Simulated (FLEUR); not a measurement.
# In2Au (Fm-3m) in FLEUR: further runs

Runs on In2Au. Level: r2SCAN. Tasks: band structure.

All numbers are computed with FLEUR MaX-R8.1 (later development tree); they aren't measurements. Logs are shortened: lines on timing, memory, paths and dates and some standing lists are left out, and cuts for length are marked.

### Step 1. Starting point

It takes space group Fm-3m (No. 225, cubic). The conventional cell has a = 6.502 Å, b = 6.502 Å, c = 6.502 Å, α = 90.00°, β = 90.00°, γ = 90.00°. Au (site symmetry m-3m) is surrounded by 8 In at 2.82 Å. In (site symmetry -43m) is surrounded by 4 Au at 2.82 Å.

### Step 2. Band structure, r2SCAN

Input file inp.xml:

```xml
<?xml version="1.0" encoding="UTF-8" standalone="no"?>
<fleurInput fleurInputVersion="0.39">
   <comment>
      In2Au                                                                                               
   </comment>
   <calculationSetup>
      <cutoffs Kmax="4.14" Gmax="12.8" GmaxXC="12.8" numbands="0"/>
      <scfLoop itmax="80" minDistance="0.0001" maxIterBroyd="30" imix="Anderson" alpha="0.05" precondParam="0.0" spinf="2.0" sdNocoIR="T"/>
      <coreElectrons ctail="F" frcor="F" kcrel="0" coretail_lmax="0"/>
      <xcFunctional name="LibXC" relativisticCorrections="F">
         <LibXCName exchange="mgga_x_r2scan" correlation="mgga_c_r2scan"/>
         <AuxGGA exchange="117" correlation="130"/>
      </xcFunctional>
      <magnetism jspins="1"/>
      <soc l_soc="F" theta="0.0" phi="0.0" spav="F"/>
      <expertModes spex="0" secvar="F"/>
      <geometryOptimization l_f="F" forcealpha="1.0" forcemix="BFGS" epsdisp="0.00001" epsforce="0.00001"/>
      <ldaU l_linMix="F" mixParam="0.05" spinf="1.0"/>
   </calculationSetup>
   <cell>
      <bzIntegration valenceElectrons="61.0" mode="hist" fermiSmearingEnergy="0.00183747">
         <kPointListSelection listName="default-1"/>
         <!-- k-points included here -->
         <xi:include xmlns:xi="http://www.w3.org/2001/XInclude" href="kpts.xml"> </xi:include>
      </bzIntegration>
      <!-- symmetry operations included here -->
[... 35 lines left out ...]
         <lo type="SCLO" l="0" n="4" eDeriv="0"/>
         <lo type="SCLO" l="1" n="4" eDeriv="0"/>
         <lo type="SCLO" l="1" n="4" eDeriv="1"/>
         <lo type="SCLO" l="2" n="4" eDeriv="2"/>
         <lo type="SCLO" l="3" n="4" eDeriv="2"/>
      </species>
   </atomSpecies>
   <atomGroups>
      <atomGroup species="Gold (Au)">
         <relPos label="                   1">.0000000000 .0000000000 .0000000000</relPos>
         <force calculate="T" relaxXYZ="TTT"/>
      </atomGroup>
      <atomGroup species="Indium (In)">
         <relPos label="                   2">-1.000/4.000 -1.000/4.000 -1.000/4.000</relPos>
         <relPos label="                   3">1.000/4.000 1.000/4.000 1.000/4.000</relPos>
         <force calculate="T" relaxXYZ="TTT"/>
      </atomGroup>
   </atomGroups>
   <output dos="F" band="F" slice="F">
      <checks vchk="F" cdinf="F"/>
      <bandDOS minEnergy="-.5*Htr" maxEnergy="0.5*Htr" sigma="0.015" storeEVData="T"/>
      <vacuumDOS vacdos="F" integ="F" star="F" nstars="0" locx1="0.0" locy1="0.0" locx2="0.0" locy2="0.0" nstm="0" tworkf="0.0"/>
      <unfoldingBand unfoldBand="F" supercellX="1" supercellY="1" supercellZ="1"/>
      <plotting iplot="0" polar="F">
         <plot TwoD="T" vec1="  1.0  0.0  0.0" vec2="  0.0  1.0  0.0" vec3="  0.0  0.0  1.0" zero="  0.0  0.0  0.0" file="plot"/>
      </plotting>
      <chargeDensitySlicing numkpt="0" minEigenval="0.0" maxEigenval="0.0" nnne="0" pallst="F"/>
      <specialOutput eonly="F"/>
      <moessbauerParams electricFieldGradient="T" isomerShift="T" coreHyperfine="T" valenceHyperfine="T"/>
      <magneticCircularDichroism mcd="F" energyLo="-10.0" energyUp="0.0"/>
   </output>
  <!-- We include the file relax.xml here to enable relaxations (see documentation) -->
  <xi:include xmlns:xi="http://www.w3.org/2001/XInclude" href="relax.xml"> <xi:fallback/> </xi:include>
</fleurInput>
```

Input file crystal.txt:

```
In2Au
&input cartesian=F /
0.0000000000  3.2510000000  3.2510000000
3.2510000000  0.0000000000  3.2510000000
3.2510000000  3.2510000000  0.0000000000
1.8897261246
1.0 1.0 1.0

3
79 0.0000000000  0.0000000000  0.0000000000
49 0.7500000000  0.7500000000  0.7500000000
49 0.2500000000  0.2500000000  0.2500000000

&kpt div1=5 div2=5 div3=5 gamma=T /
```

Input file inp.xml (bands):

```
<?xml version="1.0" encoding="UTF-8" standalone="no"?>
<fleurInput fleurInputVersion="0.39">
   <comment>
      In2Au                                                                                               
   </comment>
   <calculationSetup>
      <cutoffs Kmax="4.14" Gmax="12.8" GmaxXC="12.8" numbands="0"/>
      <scfLoop itmax="80" minDistance="0.0001" maxIterBroyd="30" imix="Anderson" alpha="0.05" precondParam="0.0" spinf="2.0" sdNocoIR="T"/>
      <coreElectrons ctail="F" frcor="F" kcrel="0" coretail_lmax="0"/>
      <xcFunctional name="LibXC" relativisticCorrections="F">
         <LibXCName exchange="mgga_x_r2scan" correlation="mgga_c_r2scan"/>
         <AuxGGA exchange="117" correlation="130"/>
      </xcFunctional>
      <magnetism jspins="1"/>
      <soc l_soc="F" theta="0.0" phi="0.0" spav="F"/>
      <expertModes spex="0" secvar="F"/>
      <geometryOptimization l_f="F" forcealpha="1.0" forcemix="BFGS" epsdisp="0.00001" epsforce="0.00001"/>
      <ldaU l_linMix="F" mixParam="0.05" spinf="1.0"/>
   </calculationSetup>
   <cell>
      <bzIntegration valenceElectrons="61.0" mode="hist" fermiSmearingEnergy="0.00183747">
         <kPointListSelection listName="path-1"/>
         <!-- k-points included here -->
         <xi:include xmlns:xi="http://www.w3.org/2001/XInclude" href="kpts.xml"> </xi:include>
      </bzIntegration>
      <!-- symmetry operations included here -->
[... 36 lines left out ...]
         <lo type="SCLO" l="1" n="4" eDeriv="0"/>
         <lo type="SCLO" l="1" n="4" eDeriv="1"/>
         <lo type="SCLO" l="2" n="4" eDeriv="2"/>
         <lo type="SCLO" l="3" n="4" eDeriv="2"/>
      </species>
   </atomSpecies>
   <atomGroups>
      <atomGroup species="Gold (Au)">
         <relPos label="                   1">.0000000000 .0000000000 .0000000000</relPos>
         <force calculate="T" relaxXYZ="TTT"/>
      </atomGroup>
      <atomGroup species="Indium (In)">
         <relPos label="                   2">-1.000/4.000 -1.000/4.000 -1.000/4.000</relPos>
         <relPos label="                   3">1.000/4.000 1.000/4.000 1.000/4.000</relPos>
         <force calculate="T" relaxXYZ="TTT"/>
      </atomGroup>
   </atomGroups>
   <output dos="F" band="T" slice="F">
      <checks vchk="F" cdinf="F"/>
      <bandDOS minEnergy="-.5*Htr" maxEnergy="0.5*Htr" sigma="0.015" storeEVData="T"/>
      <vacuumDOS vacdos="F" integ="F" star="F" nstars="0" locx1="0.0" locy1="0.0" locx2="0.0" locy2="0.0" nstm="0" tworkf="0.0"/>
      <unfoldingBand unfoldBand="F" supercellX="1" supercellY="1" supercellZ="1"/>
      <plotting iplot="0" polar="F">
         <plot TwoD="T" vec1="  1.0  0.0  0.0" vec2="  0.0  1.0  0.0" vec3="  0.0  0.0  1.0" zero="  0.0  0.0  0.0" file="plot"/>
      </plotting>
      <chargeDensitySlicing numkpt="0" minEigenval="0.0" maxEigenval="0.0" nnne="0" pallst="F"/>
      <specialOutput eonly="F"/>
      <moessbauerParams electricFieldGradient="T" isomerShift="T" coreHyperfine="T" valenceHyperfine="T"/>
      <magneticCircularDichroism mcd="F" energyLo="-10.0" energyUp="0.0"/>
   </output>
  <!-- We include the file relax.xml here to enable relaxations (see documentation) -->
  <xi:include xmlns:xi="http://www.w3.org/2001/XInclude" href="relax.xml"> <xi:fallback/> </xi:include>
</fleurInput>
```

Potentials or basis: all-electron, FLAPW.

Command:

```bash
$ inpgen -f crystal.txt -profile fastHighL
$ # inp.xml edited to the form shown
$ fleur_MPI
$ fleur_MPI   # second run, on inp.xml (bands)
```

The program printed:

```text
Welcome to FLEUR        (www.flapw.de)
      MaX-Release 8.1          (www.max-centre.eu)
 func_ids         498         497         498         497
 MetaGGA potential functional detected - V_tau will be computed
 Auxiliary Potential for radial basis: exchange=         117  correlation=         130
The functional 'Re-regularized SCAN exchange by Furness et al' is an exchange functional, it belongs to the 'MGGA' family and is defined in the reference(s):
[1] J. W. Furness, A. D. Kaplan, J. Ning, J. P. Perdew, and J. Sun.,  J. Phys. Chem. Lett. 11, 8208-8215 (2020)
[2] J. W. Furness, A. D. Kaplan, J. Ning, J. P. Perdew, and J. Sun.,  J. Phys. Chem. Lett. 11, 9248-9248 (2020)
The functional 'Re-regularized SCAN correlation by Furness et al' is a correlation functional, it belongs to the 'MGGA' family and is defined in the reference(s):
[1] J. W. Furness, A. D. Kaplan, J. Ning, J. P. Perdew, and J. Sun.,  J. Phys. Chem. Lett. 11, 8208-8215 (2020)
[2] J. W. Furness, A. D. Kaplan, J. Ning, J. P. Perdew, and J. Sun.,  J. Phys. Chem. Lett. 11, 9248-9248 (2020)
 Using same functional for VXC and EXC

 ========== k-point set info ==========
 Selected k-point list: default-1
 k-point list type: mesh
 5 x 5 x 5
 Number of k points: 10

 ------------Calculation Setup---------------------------
 Number of MPI-tasks      :            1
 Number of PE/node        :            1
 Number of OMP-threads    :            1
 Most efficient MPI parallelization for:
           1           2           5          10
 Additional eigenvalue parallelization possible
 Number of basis functions:          669
 Approximate size of matrices (H+S) per k-point:         0.007 GB
 --------------------------------------------------------
The functional 'Hammer, Hansen, and Norskov' is an exchange functional, it belongs to the 'GGA' family and is defined in the reference(s):
[... 6 lines left out ...]
 Reset of history
 Reset of history
 Iteration:     1   Distance:      40.24484651 me/bohr^3
The functional 'Hammer, Hansen, and Norskov' is an exchange functional, it belongs to the 'GGA' family and is defined in the reference(s):
[1] B. Hammer, L. B. Hansen, and J. K. Nørskov.,  Phys. Rev. B 59, 7413 (1999)
The functional 'Perdew, Burke & Ernzerhof' is a correlation functional, it belongs to the 'GGA' family and is defined in the reference(s):
[1] J. P. Perdew, K. Burke, and M. Ernzerhof.,  Phys. Rev. Lett. 77, 3865 (1996)
[2] J. P. Perdew, K. Burke, and M. Ernzerhof.,  Phys. Rev. Lett. 78, 1396 (1997)
 Using same functional for VXC and EXC
 Iteration:     2   Distance:      37.73837773 me/bohr^3
The functional 'Hammer, Hansen, and Norskov' is an exchange functional, it belongs to the 'GGA' family and is defined in the reference(s):
[1] B. Hammer, L. B. Hansen, and J. K. Nørskov.,  Phys. Rev. B 59, 7413 (1999)
The functional 'Perdew, Burke & Ernzerhof' is a correlation functional, it belongs to the 'GGA' family and is defined in the reference(s):
[1] J. P. Perdew, K. Burke, and M. Ernzerhof.,  Phys. Rev. Lett. 77, 3865 (1996)
[2] J. P. Perdew, K. Burke, and M. Ernzerhof.,  Phys. Rev. Lett. 78, 1396 (1997)
 Using same functional for VXC and EXC
 Iteration:     3   Distance:      35.78574249 me/bohr^3
The functional 'Hammer, Hansen, and Norskov' is an exchange functional, it belongs to the 'GGA' family and is defined in the reference(s):
[1] B. Hammer, L. B. Hansen, and J. K. Nørskov.,  Phys. Rev. B 59, 7413 (1999)
The functional 'Perdew, Burke & Ernzerhof' is a correlation functional, it belongs to the 'GGA' family and is defined in the reference(s):
[1] J. P. Perdew, K. Burke, and M. Ernzerhof.,  Phys. Rev. Lett. 77, 3865 (1996)
[2] J. P. Perdew, K. Burke, and M. Ernzerhof.,  Phys. Rev. Lett. 78, 1396 (1997)
 Using same functional for VXC and EXC
 Iteration:     4   Distance:       8.19469692 me/bohr^3
The functional 'Hammer, Hansen, and Norskov' is an exchange functional, it belongs to the 'GGA' family and is defined in the reference(s):
[1] B. Hammer, L. B. Hansen, and J. K. Nørskov.,  Phys. Rev. B 59, 7413 (1999)
The functional 'Perdew, Burke & Ernzerhof' is a correlation functional, it belongs to the 'GGA' family and is defined in the reference(s):
[1] J. P. Perdew, K. Burke, and M. Ernzerhof.,  Phys. Rev. Lett. 77, 3865 (1996)
[2] J. P. Perdew, K. Burke, and M. Ernzerhof.,  Phys. Rev. Lett. 78, 1396 (1997)
 Using same functional for VXC and EXC
 Iteration:     5   Distance:       2.10333477 me/bohr^3
The functional 'Hammer, Hansen, and Norskov' is an exchange functional, it belongs to the 'GGA' family and is defined in the reference(s):
[1] B. Hammer, L. B. Hansen, and J. K. Nørskov.,  Phys. Rev. B 59, 7413 (1999)
The functional 'Perdew, Burke & Ernzerhof' is a correlation functional, it belongs to the 'GGA' family and is defined in the reference(s):
[1] J. P. Perdew, K. Burke, and M. Ernzerhof.,  Phys. Rev. Lett. 77, 3865 (1996)
[2] J. P. Perdew, K. Burke, and M. Ernzerhof.,  Phys. Rev. Lett. 78, 1396 (1997)
 Using same functional for VXC and EXC
 Iteration:     6   Distance:       1.22654009 me/bohr^3
The functional 'Hammer, Hansen, and Norskov' is an exchange functional, it belongs to the 'GGA' family and is defined in the reference(s):
[1] B. Hammer, L. B. Hansen, and J. K. Nørskov.,  Phys. Rev. B 59, 7413 (1999)
The functional 'Perdew, Burke & Ernzerhof' is a correlation functional, it belongs to the 'GGA' family and is defined in the reference(s):
[1] J. P. Perdew, K. Burke, and M. Ernzerhof.,  Phys. Rev. Lett. 77, 3865 (1996)
[2] J. P. Perdew, K. Burke, and M. Ernzerhof.,  Phys. Rev. Lett. 78, 1396 (1997)
 Using same functional for VXC and EXC
[... 40 lines left out ...]
[2] J. P. Perdew, K. Burke, and M. Ernzerhof.,  Phys. Rev. Lett. 78, 1396 (1997)
 Using same functional for VXC and EXC
 Iteration:    13   Distance:       0.00414683 me/bohr^3
The functional 'Hammer, Hansen, and Norskov' is an exchange functional, it belongs to the 'GGA' family and is defined in the reference(s):
[1] B. Hammer, L. B. Hansen, and J. K. Nørskov.,  Phys. Rev. B 59, 7413 (1999)
The functional 'Perdew, Burke & Ernzerhof' is a correlation functional, it belongs to the 'GGA' family and is defined in the reference(s):
[1] J. P. Perdew, K. Burke, and M. Ernzerhof.,  Phys. Rev. Lett. 77, 3865 (1996)
[2] J. P. Perdew, K. Burke, and M. Ernzerhof.,  Phys. Rev. Lett. 78, 1396 (1997)
 Using same functional for VXC and EXC
 Iteration:    14   Distance:       0.00088544 me/bohr^3
The functional 'Hammer, Hansen, and Norskov' is an exchange functional, it belongs to the 'GGA' family and is defined in the reference(s):
[1] B. Hammer, L. B. Hansen, and J. K. Nørskov.,  Phys. Rev. B 59, 7413 (1999)
The functional 'Perdew, Burke & Ernzerhof' is a correlation functional, it belongs to the 'GGA' family and is defined in the reference(s):
[1] J. P. Perdew, K. Burke, and M. Ernzerhof.,  Phys. Rev. Lett. 77, 3865 (1996)
[2] J. P. Perdew, K. Burke, and M. Ernzerhof.,  Phys. Rev. Lett. 78, 1396 (1997)
 Using same functional for VXC and EXC
 Iteration:    15   Distance:       0.00067801 me/bohr^3
The functional 'Hammer, Hansen, and Norskov' is an exchange functional, it belongs to the 'GGA' family and is defined in the reference(s):
[1] B. Hammer, L. B. Hansen, and J. K. Nørskov.,  Phys. Rev. B 59, 7413 (1999)
The functional 'Perdew, Burke & Ernzerhof' is a correlation functional, it belongs to the 'GGA' family and is defined in the reference(s):
[1] J. P. Perdew, K. Burke, and M. Ernzerhof.,  Phys. Rev. Lett. 77, 3865 (1996)
[2] J. P. Perdew, K. Burke, and M. Ernzerhof.,  Phys. Rev. Lett. 78, 1396 (1997)
 Using same functional for VXC and EXC
 Iteration:    16   Distance:       0.00021570 me/bohr^3
The functional 'Hammer, Hansen, and Norskov' is an exchange functional, it belongs to the 'GGA' family and is defined in the reference(s):
[1] B. Hammer, L. B. Hansen, and J. K. Nørskov.,  Phys. Rev. B 59, 7413 (1999)
The functional 'Perdew, Burke & Ernzerhof' is a correlation functional, it belongs to the 'GGA' family and is defined in the reference(s):
[1] J. P. Perdew, K. Burke, and M. Ernzerhof.,  Phys. Rev. Lett. 77, 3865 (1996)
[2] J. P. Perdew, K. Burke, and M. Ernzerhof.,  Phys. Rev. Lett. 78, 1396 (1997)
 Using same functional for VXC and EXC
 Iteration:    17   Distance:       0.00002933 me/bohr^3

 ********************************************************************
 Run finished successfully
 Stop message:
   all done
 ********************************************************************
```

It took 57 s on 1 thread of Arm Neoverse V2, shared host; peak memory 0.09 GiB.

What came out:

| Property | Result |
| --- | --- |
| Free energy | -838461.6349 eV |
| Band gap along the path | none (metal or under the smearing width) |
| Valence electrons inside the program's atomic spheres | Au 17.11; In 19.17 (radii Au 2.37, In 2.51 bohr) |

Levels at the corners of the path, in eV from the Fermi level:
| point | band 27 | band 28 | band 29 | band 30 | band 31 | band 32 | band 33 | band 34 | band 35 | band 36 |
| --- | --- | --- | --- | --- | --- | --- | --- | --- | --- | --- |
| Γ | -5.16 | -5.16 | 0.61 | 3.21 | 3.21 | 3.21 | 3.81 | 3.81 | 3.81 | 4.46 |
| X | -5.32 | -5.19 | -4.59 | -2.06 | -2.06 | -0.17 | 2.54 | 9.55 | 9.55 | 10.70 |
| W | -5.31 | -4.91 | -4.16 | -4.16 | -2.29 | 3.87 | 3.87 | 5.31 | 5.98 | 9.29 |
| K | -5.29 | -5.12 | -4.61 | -3.58 | -1.28 | 1.18 | 4.61 | 7.04 | 7.06 | 8.21 |
| Γ | -5.16 | -5.16 | 0.61 | 3.21 | 3.21 | 3.21 | 3.81 | 3.81 | 3.81 | 4.46 |
| L | -5.16 | -5.16 | -5.02 | 0.80 | 0.80 | 1.95 | 3.06 | 3.80 | 3.80 | 9.39 |
| U | -5.29 | -5.12 | -4.61 | -3.58 | -1.28 | 1.18 | 4.61 | 7.04 | 7.06 | 8.21 |
| W | -5.31 | -4.91 | -4.16 | -4.16 | -2.29 | 3.87 | 3.87 | 5.31 | 5.98 | 9.29 |
| L | -5.16 | -5.16 | -5.02 | 0.80 | 0.80 | 1.95 | 3.06 | 3.80 | 3.80 | 9.39 |
| K | -5.29 | -5.12 | -4.61 | -3.58 | -1.28 | 1.18 | 4.61 | 7.04 | 7.06 | 8.21 |
| U | -5.29 | -5.12 | -4.61 | -3.58 | -1.28 | 1.18 | 4.61 | 7.04 | 7.06 | 8.21 |
| X | -5.32 | -5.19 | -4.59 | -2.06 | -2.06 | -0.17 | 2.54 | 9.55 | 9.55 | 10.70 |

Core levels (eV from the Fermi level):
```tsv
atom	levels
1 Au	1s1/2 -80658.2, 2s1/2 -14218.3, 2p1/2 -13631.2, 2p3/2 -11795.4, 3s1/2 -3354.3, 3p1/2 -3091.0, 3p3/2 -2685.9, 4s1/2 -726.8, 3d3/2 -2250.2, 3d5/2 -2163.2, 4p1/2 -614.6, 4p3/2 -517.4, 4d3/2 -334.2, 4d5/2 -316.2, 4f5/2 -81.3, 4f7/2 -77.5
2 In	1s1/2 -27734.7, 2s1/2 -4148.1, 2p1/2 -3867.5, 2p3/2 -3656.6, 3s1/2 -783.9, 3p1/2 -670.8, 3p3/2 -632.7, 3d3/2 -432.8, 3d5/2 -425.0
3 In	1s1/2 -27734.7, 2s1/2 -4148.1, 2p1/2 -3867.5, 2p3/2 -3656.6, 3s1/2 -783.9, 3p1/2 -670.8, 3p3/2 -632.7, 3d3/2 -432.8, 3d5/2 -425.0
```

Caveat: the meta-GGA is that of a development version, with a GGA for the radial functions and cores and without core tails; spin-orbit coupling is left out, which moves the levels of the heavy elements.

(Continued in part 2 of 2.)
